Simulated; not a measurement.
**TiS₂: frozen-core PAW against all-electron methods**

```yaml
crystal:
  lattice:
    - [3.41200, -0.01706, -0.01706]
    - [-1.72077, 2.96341, -0.00624]
    - [-0.02848, -0.02848, 5.69500]
  atoms:
    - { symbol: Ti, position: [0.00000, 0.00000, 0.00000] }
    - { symbol: S, position: [0.33333, 0.66667, 0.25000] }
    - { symbol: S, position: [0.66667, 0.33333, 0.75000] }
```

Atoms are numbered in the order listed.

The conventional cell has a = 3.397 Å, b = 3.412 Å, c = 5.695 Å, α = 89.43°, β = 89.22°, γ = 60.43°. Around Ti (atom 1) lie 6 S at 2.42 to 2.44 Å. S (atom 2) has 3 Ti at 2.42 to 2.44 Å as nearest neighbours.

The geometry is COD entry 1537865, unchecked; take it as a test cell. It is an old determination, and later ones may differ. The listed cell was then made from it by scaling, straining or moving an atom.

All numbers are computed: DFT, LDA, PAW with the program's default frozen-core files, scalar-relativistic; DFT, LDA, all-electron LAPW, scalar-relativistic.

For PAW: a Γ-centred 12×12×7 k mesh, Fermi–Dirac smearing of 0.05 eV, cutoff 420 eV, no spin polarisation; the PAW files were made with PBE, and the program remakes their frozen cores for this functional. LAPW targets a basis error of 1 meV/atom. The runs share mesh, smearing and spin set-up. Plane-wave (PAW) pressures include the program's estimate of the Pulay term.

Stress and pressure are positive in compression.

The change that made this cell: equal xy, yz and zx engineering shear strains of -1 %.

PAW results:

```
             quantity     PAW
       pressure (GPa)   -6.27
      stress xx (GPa)   -6.90
      stress yy (GPa)   -6.57
      stress zz (GPa)   -5.33
      stress yz (GPa)    0.74
      stress xz (GPa)    0.57
      stress xy (GPa)    0.40
force on S2, z (eV/Å)  -0.437
```

(1) What does all-electron LAPW give for the same quantities?

Answers

(1) 
```json
{"quantity": "pressure (GPa)", "LAPW": "-6.24"}
{"quantity": "stress xx (GPa)", "LAPW": "-6.87"}
{"quantity": "stress yy (GPa)", "LAPW": "-6.54"}
{"quantity": "stress zz (GPa)", "LAPW": "-5.30"}
{"quantity": "stress yz (GPa)", "LAPW": "0.74"}
{"quantity": "stress xz (GPa)", "LAPW": "0.57"}
{"quantity": "stress xy (GPa)", "LAPW": "0.40"}
{"quantity": "force on S2, z (eV/Å)", "LAPW": "-0.435"}
```

Time and hardware: of two timed runs behind this (inputs of 3 atoms), the shorter took 14 s of wall time and the longer 1.7 min, on one thread of Intel Xeon Platinum 8488C (Sapphire Rapids). Launch command: `dft run input.yaml --threads 1 --pin off --max-ram 4096MiB --backend cpu --events-out ev --progress --plain --runs-dir out`. The hosts were shared, so the times are rough. The program was a development build.
